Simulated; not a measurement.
Debugging a check of PAW against all-electron LAPW of ZnAu, space group Pm-3m (unnamed code through its Python package).

`paw_lapw_znau.py`:
```python
import logging
import sys

import dft as az
import numpy as np
import pandas as pd

logging.basicConfig(stream=sys.stdout, format="%(name)s: %(message)s")
logger = logging.getLogger("run")
logger.setLevel(logging.INFO)

params = {
    "kspacing": 0.2,
}


def count_gap(report):
    # lowest empty less highest filled band, counting bands; zero where they overlap
    return max(report.get("gap_by_band_count_ev") or 0.0, 0.0)

lattice = az.Lattice.of(
    (3.147, 0.0, 0.0),
    (0.0, 3.147, 0.0),
    (0.0, 0.0, 3.147),
)
sites = [
    ("Zn", (0.5, 0.5, 0.5)),
    ("Au", (0.0, 0.0, 0.0)),
]
structure = az.Crystal(lattice=lattice)
for symbol, position in sites:
    structure = structure.atom(symbol, position)

model = (
    structure.calculation()
    .kpoints(spacing=params["kspacing"])
    .occupations(az.OccupationsMethod.GAUSSIAN)
    .functional(az.Functional.LDA)
    .basis(30 * az.bohr)
    .stress()
    .forces()
    .band_table()
)
variants = {
    "PAW": model.pseudopotentials("paw"),
    "LAPW": model.pseudopotentials("all_electron", lapw=True),
}
rows = []
for label, variant in variants.items():
    report = variant.run(threads=1).report
    levels = np.array(report["eigenvalues_ev"][0]) - report["fermi_energy_ev"]
    print(label, "levels at the first k-point near E_F:", np.round(levels[np.abs(levels) < 5], 3))
    rows.append((label, report["n_electrons"], np.trace(report["stress_gpa"]) / 3, count_gap(report)))
print(pd.DataFrame(rows, columns=["treatment", "electrons in bands", "P GPa", "gap by band count eV"]).round(4).to_string(index=False))
```

```console
$ python paw_lapw_znau.py
Traceback (most recent call last):
  File "paw_lapw_znau.py", line 39, in <module>
    .basis(30 * az.bohr)
     ~~~~~^^^^^^^^^^^^^^
  ...
dft.errors.InputError: .basis: cutoff is an energy (a number in eV, or e.g. 30 * az.Ry), got a length: Length(angstrom=15.87531632709)
```
(Library frames cut from the traceback.)

What is wrong, and how is it mended?

The fault: the cutoff is given as a length, not an energy. Mended:

```diff
--- before
+++ after
@@ -38,3 +38,2 @@
     .functional(az.Functional.LDA)
-    .basis(30 * az.bohr)
     .stress()
```

With that change:

```console
$ python paw_lapw_znau.py
DeckWarning: basis.ecutwfc = 420 eV, auto-derived from the records' recommended cutoffs: set by Zn (normal level)
PAW levels at the first k-point near E_F: [-3.711 -3.711 -3.711  4.915  4.915  4.915]
LAPW levels at the first k-point near E_F: [-3.71  -3.71  -3.71   4.915  4.915  4.915]
treatment  electrons in bands   P GPa  gap by band count eV
      PAW                31.0 -7.0180                   0.0
     LAPW                63.0 -7.0074                   0.0
```
(Warnings from the package without file and line.)

The computed bands are complete only to about 5.9 eV above the Fermi level. A gap by band count of zero or less means overlapping bands, a metal, and at an odd count of electrons it is no gap at all. At these settings the cell as given stands under about -7 GPa, so it isn't at this functional's equilibrium volume. The starting cell is as deposited in a crystallographic database; the results hold for this polymorph, which needn't be the stable one. Gaps and levels are Kohn-Sham values on a finite set of k-points, without spin-orbit coupling. Pressure is positive in compression; the treatments may keep other shells as core, so totals and counts of electrons can differ. Timing: 29 s on 1 thread of Arm Neoverse V1 (shared host), peak memory 0.64 GiB.
